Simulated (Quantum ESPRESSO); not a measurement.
A calculation with Quantum ESPRESSO 7.5 of YSb (native input, structure typed inline):

Contents of pw.in:

```
&CONTROL
  calculation = 'scf'
  prefix = 'pwscf'
  outdir = './tmp'
  pseudo_dir = './pseudo'
  tprnfor = .true.
  tstress = .true.
  disk_io = 'nowf'
/
&SYSTEM
  ibrav = 0
  nat = 2
  ntyp = 2
  ecutwfc = 55
  ecutrho = 440
  nbnd = 20
  occupations = 'smearing'
  smearing = 'fd'
  degauss = 0.00367493
/
&ELECTRONS
  conv_thr = 4d-10
  electron_maxstep = 120
  mixing_beta = 0.5
/
ATOMIC_SPECIES
Sb   121.7600 sb_pbe_v1.4.uspp.F.UPF
Y     88.9058 Y_pbe_v1.uspp.F.UPF
CELL_PARAMETERS angstrom
   0.0000000000    3.0950000000    3.0950000000
   3.0950000000    0.0000000000    3.0950000000
   3.0950000000    3.0950000000    0.0000000000
ATOMIC_POSITIONS crystal
Sb     0.0000000000    0.0000000000    0.0000000000
Y      0.5000000000    0.5000000000    0.5000000000
K_POINTS automatic
8 8 8 0 0 0
```

Potentials or basis: SSSP 1.3 efficiency PBE.

Command:

```console
$ OMP_NUM_THREADS=1 pw.x -in pw.in > pw.out
```

Task: Write the same calculation in another form: ASE script, structure typed inline.

Result: As run:

Contents of run.py:

```python
import numpy as np
from ase.calculators.espresso import Espresso, EspressoProfile
from ase import Atoms

atoms = Atoms(['Sb', 'Y'],
              cell=[[0.0, 3.095, 3.095], [3.095, 0.0, 3.095], [3.095, 3.095, 0.0]],
              scaled_positions=[[0.0, 0.0, 0.0], [0.5, 0.5, 0.5]],
              pbc=True)

input_data = {
    'control': {'calculation': 'scf', 'prefix': 'pwscf', 'outdir': './tmp', 'tprnfor': True, 'tstress': True, 'disk_io': 'nowf'},
    'system': {'ecutwfc': 55.0, 'ecutrho': 440.0, 'nbnd': 20, 'occupations': 'smearing', 'smearing': 'fd', 'degauss': 0.00367493},
    'electrons': {'conv_thr': 4e-10, 'electron_maxstep': 120, 'mixing_beta': 0.5},
}
pseudopotentials = {'Y': 'Y_pbe_v1.uspp.F.UPF', 'Sb': 'sb_pbe_v1.4.uspp.F.UPF'}
profile = EspressoProfile(command='pw.x', pseudo_dir='pseudo')
dft = Espresso(profile=profile, input_data=input_data, pseudopotentials=pseudopotentials, kpts=(8, 8, 8), koffset=(0, 0, 0))
atoms.calc = dft

print(f'energy {atoms.get_potential_energy():.8f} eV')
print('forces (eV/A)')
print(np.round(atoms.get_forces(), 6))
print('stress (eV/A^3, Voigt)')
print(np.round(atoms.get_stress(), 8))
print(f'Fermi level {dft.get_fermi_level():.4f} eV')
```

Potentials or basis: SSSP 1.3 efficiency PBE.

The run is started by

```console
$ OMP_NUM_THREADS=1 python run.py
```

Both were run:

|  | native input, structure typed inline | ASE script, structure typed inline |
| --- | --- | --- |
| Pressure | 0.4 GPa | 0.4 GPa |
| Band gap on the k mesh | none (metal or under the smearing width) | none (metal or under the smearing width) |

Keys that steer only the numerical path or the files written may differ.

Of two timed runs behind this (PBE single point; inputs of 2 atoms), the shorter took 39 s of wall time and the longer 40 s, on one thread of Arm Neoverse V1. The hosts were shared with other jobs, which can slow a run.
